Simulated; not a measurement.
# ZrSe2: one crystal by all-electron and frozen-core methods, part 1 of 2

Does the method matter for ZrSe2? The same cell, functional and mesh are run with full-potential LAPW, PAW on the default files and datasets made for this crystal.

The COD entry's cell or inner coordinates are ideal or old and differ from later refinements, so a difference from it is no clean test against experiment.

Program: an electronic-structure code. Level of theory: DFT PBE, scalar-relativistic. These are calculated values, not measurements.

**Measured values to compare with.**

From “Stress-Tuned Optical Transitions in Layered 1T-MX2 (M= Hf, Zr, Sn; X= S, Se) Crystals”, 2022, arxiv:2210.12074, for a bulk crystal of ZrSe2: band gap 1.2 eV (indirect).

How close the calculation comes is told below.

**1. The starting structure**

The structure is trigonal, space group P-3m1 (No. 164). Conventional cell: a = 3.798 Å, b = 3.798 Å, c = 6.192 Å, α = 90.00°, β = 90.00°, γ = 120.00°. Zr (site symmetry -3m) is surrounded by 6 Se at 2.68 Å. Se (site symmetry 3m) is surrounded by 3 Zr at 2.68 Å.

Coordinates:

```cif
data_structure
_symmetry_space_group_name_H-M 'P 1'
_symmetry_Int_Tables_number 1
_cell_length_a 3.7980
_cell_length_b 3.7980
_cell_length_c 6.1920
_cell_angle_alpha 90.000
_cell_angle_beta 90.000
_cell_angle_gamma 120.000
_cell_volume 77.35
loop_
_atom_site_label
_atom_site_type_symbol
_atom_site_fract_x
_atom_site_fract_y
_atom_site_fract_z
_atom_site_occupancy
Zr1 Zr 0.00000 0.00000 0.00000 1
Se1 Se 0.33333 0.66667 0.25000 1
Se2 Se 0.66667 0.33333 0.75000 1
```

The cell is a deposited one (Crystallography Open Database entry 1539555); the temperature and pressure of the measurement aren't taken into account, and nothing was relaxed.

Atoms are numbered in the order of the input: Zr1, Se2, Se3.

**2. Full-potential LAPW**

The input, input.yaml:

```yaml
crystal:
  lattice:
    - [3.7979980586, 0.0, 0.0]
    - [-1.8989990293, 3.2891628022, 0.0]
    - [0.0, 0.0, 6.192]
  atoms:
    - { symbol: Zr, position: [0.0, 0.0, 0.0] }
    - { symbol: Se, position: [0.3333333333, 0.6666666667, 0.25] }
    - { symbol: Se, position: [0.6666666667, 0.3333333333, 0.75] }
kpoints:
  mp_grid: { grid: [8, 8, 5] }
  band_path:
    path:
      - [0.0, 0.0, 0.0]
      - [0.5, 0.0, 0.0]
      - [0.3333333333, 0.3333333333, 0.0]
      - [0.0, 0.0, 0.0]
      - [0.0, 0.0, 0.5]
      - [0.5, 0.0, 0.5]
      - [0.3333333333, 0.3333333333, 0.5]
      - [0.0, 0.0, 0.5]
      - [0.5, 0.0, 0.5]
    npoints: 14
scf:
  occupations: { method: fermi_dirac, width: 0.01 }
hamiltonian:
  xc: pbe
  pseudopotentials: { kind: all_electron, lapw: { basis_error: 0.001 } }
output:
  forces: true
  stress: true
  eigenvalues: true
  populations: true
  dos: { projected: true, de: 0.2, e_range: [-14, 8] }
```

On the command line:

```console
> dft run input.yaml --threads 1 --pin off --max-ram 4096MiB --backend cpu --events-out ev --progress --plain --runs-dir out
```

The program printed:

```text
Zr: projections on atomic orbitals take those of the free atom 1s2 2s2 2p6 3s2 3p6 3d10 4s2 4p6 4d2 5s2, of charge +0.00 (hamiltonian.pseudopotentials.projection_atoms)
Se: projections on atomic orbitals take those of the free atom 1s2 2s2 2p6 3s2 3p6 3d10 4s2 4p4, of charge +0.00 (hamiltonian.pseudopotentials.projection_atoms)
LAPW: plane waves up to 7.855 Å⁻¹, error target 1.0e-3 eV per atom; small_component_spin mean_spin; Se in spheres of 1.333 Å, 24 of its electrons in bands, Dirac shells []; Zr in spheres of 1.351 Å, 30 of its electrons in bands, Dirac shells []
Engine: dft
Pseudopotentials: kind: all_electron
Pseudopotential: Zr, LAPW, valence charge 30, Koelling and Harmon's equation, gaussian nucleus
Pseudopotential: Se, LAPW, valence charge 24, Koelling and Harmon's equation, gaussian nucleus
Functional definition: PBE
  parameter kappa = 0.804
  parameter beta = 0.06672455060314922
  exchange = pbe_x(kappa = kappa, mu = beta*pi^2/3)
  correlation = pbe_c(beta = beta)
Crystal: 3 atoms, lattice volume = 77.352 Å³
Basis set: ecut = 235.06655042072407 eV, 627 PW (Γ), exchange–correlation at level 2
Bands: 47, of which v1, the nominal top of the filled ones, is band 39 counted from 1 (38 counted from 0)
Symmetry: 12 space group operations
Space group: P-3m1 (ITA 164), of the structure as read, at distance tolerance 4.3e-5 Å
k-points: 40 of 320
Non-local potential: Zr, projectors of the file, none
Non-local potential: Se, projectors of the file, none
Initial density: superposition of atomic densities (chi_scale 0.1, normalization cell, long waves kept (reshape's long-wave potential 0.17 eV rms))
Initial wavefunctions: plane waves of lowest kinetic energy (no species holds an atomic orbital)
Functional: x = pbe(κ = 0.804, μ = 0.2195149727645171), c = pbe(β = 0.06672455060314922)
iter 1 solved again at ethr=1.73e-3 eV; its pass at ethr=1.00e-1 eV (dr2=1.35e0 eV) is discarded
SCF iter   1: F=—  HF=-230182.925876 eV  |F-HF|=—  |Δ(HF+E_count)|=         —  Δρ=3.36e-2  dr2=1.35e0  ethr=1.73e-3  ⟨swp⟩=2.0  Hψ=11764  notcnv=0
preconditioner: auto → Resta (q_TF=auto, 2.732 Å⁻¹)  ε∞=3.9  [insulator: Δε(μ)=1.010 eV  Ē_g=9.985 eV  σ=0.010 eV  W_gap=1.00  n_scr=22 (ndim 8)  ℏωp=16.9 eV  f_vac=0.157  D(μ)=0.00/eV (n_scr^D=0)  ε∞_Penn≈3.9]
SCF iter   2: F=—  HF=-230182.531326 eV  |F-HF|=—  |Δ(HF+E_count)|=   3.95e-1  Δρ=1.48e-2  dr2=3.72e-1  ethr=1.73e-3  ⟨swp⟩=2.1  Hψ=5884  notcnv=0
SCF iter   3: F=—  HF=-230182.494378 eV  |F-HF|=—  |Δ(HF+E_count)|=   3.69e-2  Δρ=1.01e-2  dr2=1.25e-1  ethr=4.77e-4  ⟨swp⟩=2.9  Hψ=5945  notcnv=0
iter 4 solved again at ethr=7.58e-6 eV; its pass at ethr=1.60e-4 eV (dr2=5.91e-3 eV) is discarded
SCF iter   4: F=—  HF=-230182.484377 eV  |F-HF|=—  |Δ(HF+E_count)|=         —  Δρ=1.94e-3  dr2=5.91e-3  ethr=7.58e-6  ⟨swp⟩=2.0  Hψ=9689  notcnv=0
the basis was enlarged: its passes take 246.2 KiB over the memory plan, 1 of 1 planned eigensolver slots
SCF iter   5: F=—  HF=-230182.487206 eV  |F-HF|=—  |Δ(HF+E_count)|=   2.83e-3  Δρ=6.24e-4  dr2=5.11e-4  ethr=7.58e-6  ⟨swp⟩=2.5  Hψ=5946  notcnv=0
SCF iter   6: F=—  HF=-230182.487086 eV  |F-HF|=—  |Δ(HF+E_count)|=   1.20e-4  Δρ=3.02e-4  dr2=9.06e-5  ethr=6.55e-7  ⟨swp⟩=2.9  Hψ=5759  notcnv=0
SCF iter   7: F=—  HF=-230182.487217 eV  |F-HF|=—  |Δ(HF+E_count)|=   1.31e-4  Δρ=1.01e-4  dr2=1.50e-5  ethr=1.16e-7  ⟨swp⟩=3.0  Hψ=5928  notcnv=0
SCF iter   8: F=—  HF=-230182.487246 eV  |F-HF|=—  |Δ(HF+E_count)|=   2.91e-5  Δρ=2.93e-5  dr2=1.04e-6  ethr=1.92e-8  ⟨swp⟩=3.0  Hψ=5911  notcnv=0
SCF iter   9: F=—  HF=-230182.487249 eV  |F-HF|=—  |Δ(HF+E_count)|=   2.37e-6  Δρ=7.15e-6  dr2=6.16e-8  ethr=1.33e-9  ⟨swp⟩=3.0  Hψ=5880  notcnv=0
SCF iter  10: F=-230182.487249 eV  HF=-230182.487249 eV  |F-HF|=4.77e-9  |Δ(HF+E_count)|=   1.31e-7  Δρ=3.29e-6  dr2=1.88e-8  ethr=7.90e-11  ⟨swp⟩=3.0  Hψ=5847  notcnv=0
SCF 1 converged in 10 iterations: F = -230182.487249 eV  dr2 = 1.88e-8
NSCF: frozen V_eff on 113 k-points
SCF converged after 10 iterations
Free energy (F): -230182.487249 eV
Harris-Foulkes:  -230182.487249 eV  (|F-HF|=4.77e-9)
Internal energy: -230182.487249 eV  (E = F + TS)
E sigma→0 (E₀):  -230182.487249 eV
Fermi energy:    9.803224 eV
--- Per-component energies (eV) ---
  E_band       = -7490.274833
  E_kinetic    = 236541.561816
  E_xc         = -7902.975960
  E_electrostatic = -458821.073105  (all electrons and nuclei)
  E_smearing   = -0.000000  (= −TS)
  E_closure    = 0.000000  (closes the sum)
  E_atoms      = -230164.155555  (free atoms, spherical and without spin; not in F)
  Σ components = -230182.487249   (vs F -230182.487249, Δ=0.00e0)
  Basis errors (estimates in eV, not in F): energy 4.3e-4 per atom: plane waves 3.9e-4 (2.2e-4 summed), levels above the bands 0.0e0, relativity 4.0e-8, radial functions 4.5e-5, core shells 2.4e-10; eigenvalues (radial functions only) 1.3e-6; not estimated: angular momenta, meshes, grids; target (lapw.basis_error) 1.0e-3; muffin-tin radii Se 1.333 Å, Zr 1.351 Å
--- Forces (eV/Å), atoms counted from 1 ---
  atom   1  Zr     0.00000000    -0.00000000     0.00000000
  atom   2  Se     0.00000000    -0.00000000     0.28409070
  atom   3  Se    -0.00000000     0.00000000    -0.28409070
  max |Σ_I F_I| component: 2.10e-30 eV/Å
--- Stress (GPa, compression-positive) ---
        1.371899       0.000000       0.000000
        0.000000       1.371899      -0.000000
        0.000000      -0.000000       3.084476
  P = ⅓ Tr σ = 1.9428 GPa (19.428 kbar)
--- Band table (eV; the first three rows and the last of 40) ---
  k-point 0: bands = ["-389.9574", "-302.8391", "-302.8391", "-302.8359", "-197.5962", "-197.5962", "-160.0077", "-160.0077", "-160.0062", "-159.9869", "-159.9869", "-137.0649", "-137.0649", "-137.0628", "-137.0628", "-137.0628", "-137.0628", "-39.8566", "-37.2869", "-37.2869", "-37.2868", "-37.2868", "-37.2809", "-37.2807", "-37.2795", "-37.2795", "-37.2793", "-37.2793", "-17.9095", "-17.7978", "-17.7978", "-3.6028", "-2.3482", "4.9346", "6.8807", "6.8807", "9.5522", "9.5522", "9.6062", "10.6617", "10.6617", "11.1935", "13.9440", "13.9440", "14.3621", "14.6666", "18.5707"]
  k-point 1: bands = ["-389.9574", "-302.8391", "-302.8391", "-302.8359", "-197.5962", "-197.5962", "-160.0077", "-160.0077", "-160.0062", "-159.9869", "-159.9869", "-137.0649", "-137.0649", "-137.0628", "-137.0628", "-137.0628", "-137.0628", "-39.8566", "-37.2870", "-37.2870", "-37.2868", "-37.2868", "-37.2809", "-37.2807", "-37.2795", "-37.2795", "-37.2793", "-37.2793", "-17.9096", "-17.7978", "-17.7978", "-3.5317", "-2.4584", "5.2130", "6.8964", "6.8964", "8.8899", "9.4941", "9.4941", "10.6525", "10.6525", "11.4161", "14.0743", "14.0743", "14.7789", "14.9694", "18.6497"]
  k-point 2: bands = ["-389.9574", "-302.8391", "-302.8391", "-302.8359", "-197.5962", "-197.5962", "-160.0077", "-160.0077", "-160.0062", "-159.9869", "-159.9869", "-137.0649", "-137.0649", "-137.0628", "-137.0628", "-137.0628", "-137.0628", "-39.8566", "-37.2871", "-37.2871", "-37.2867", "-37.2867", "-37.2808", "-37.2808", "-37.2796", "-37.2796", "-37.2793", "-37.2793", "-17.9098", "-17.7978", "-17.7978", "-3.3763", "-2.6748", "5.8616", "6.9227", "6.9227", "7.7959", "9.4029", "9.4029", "10.6370", "10.6370", "11.5581", "14.2964", "14.2964", "15.0538", "16.0940", "18.5208"]
  k-point 39: bands = ["-389.9574", "-302.8391", "-302.8391", "-302.8359", "-197.5962", "-197.5962", "-160.0077", "-160.0077", "-160.0062", "-159.9869", "-159.9869", "-137.0649", "-137.0649", "-137.0628", "-137.0628", "-137.0628", "-137.0628", "-39.8460", "-37.2870", "-37.2869", "-37.2868", "-37.2837", "-37.2805", "-37.2804", "-37.2793", "-37.2792", "-37.2791", "-37.2790", "-17.9470", "-17.8961", "-17.8604", "-2.4987", "-2.3489", "5.5863", "5.9334", "6.5998", "7.1855", "7.5030", "7.8613", "11.1295", "11.9122", "12.0198", "13.9833", "14.7890", "16.4387", "17.2576", "17.8125"]
--- Löwdin populations: 3 sites ---
  site symbol       q [e]
     0     Zr     39.2698
     1     Se     34.3050
     2     Se     34.3050
  spilling = 0.001113 (of n_electrons = 108.000000)
```

Run time: 50 s. Hardware: 1 thread of Arm Neoverse V2, shared host; peak memory 0.43 GiB.

Result: pressure 1.94 GPa; gap 0.37 eV, indirect from Γ to L; largest force 0.284 eV/Å.

Levels at the path's labelled points, in eV from the valence-band top:

```tsv
point	band 36	band 37	band 38	band 39	band 40	band 41	band 42
Γ	-2.73	-0.06	-0.06	0.00	1.05	1.05	1.58
M	-2.67	-2.51	-2.14	-1.37	0.57	2.51	2.85
K	-3.55	-2.32	-2.32	-1.75	1.69	2.60	2.60
Γ	-2.73	-0.06	-0.06	0.00	1.05	1.05	1.58
A	-2.68	-2.05	-0.22	-0.22	1.02	1.02	1.96
L	-2.68	-2.52	-1.06	-0.99	0.37	2.51	2.84
H	-3.36	-2.36	-2.01	-2.01	1.76	2.21	2.21
A	-2.68	-2.05	-0.22	-0.22	1.02	1.02	1.96
L	-2.68	-2.52	-1.06	-0.99	0.37	2.51	2.84
```

States per cell, counted by energy window (eV from the valence-band top, on a grid of 0.20 eV):

```tsv
from	to	total	Se 4p	Zr 4d
-10	-9	0.00	0.00	0.00
-9	-8	0.00	0.00	0.00
-8	-7	0.00	0.00	0.00
-7	-6	0.00	0.00	0.00
-6	-5	0.00	0.00	0.00
-5	-4	1.51	1.01	0.32
-4	-3	2.72	1.96	0.56
-3	-2	4.11	2.78	1.16
-2	-1	2.93	2.46	0.36
-1	0	0.73	0.65	0.06
0	1	0.92	0.16	0.71
1	2	1.90	0.37	1.46
2	3	3.17	0.50	2.55
3	4	1.06	0.32	0.58
4	5	2.72	0.89	1.40
```

(Continued in part 2 of 2.)
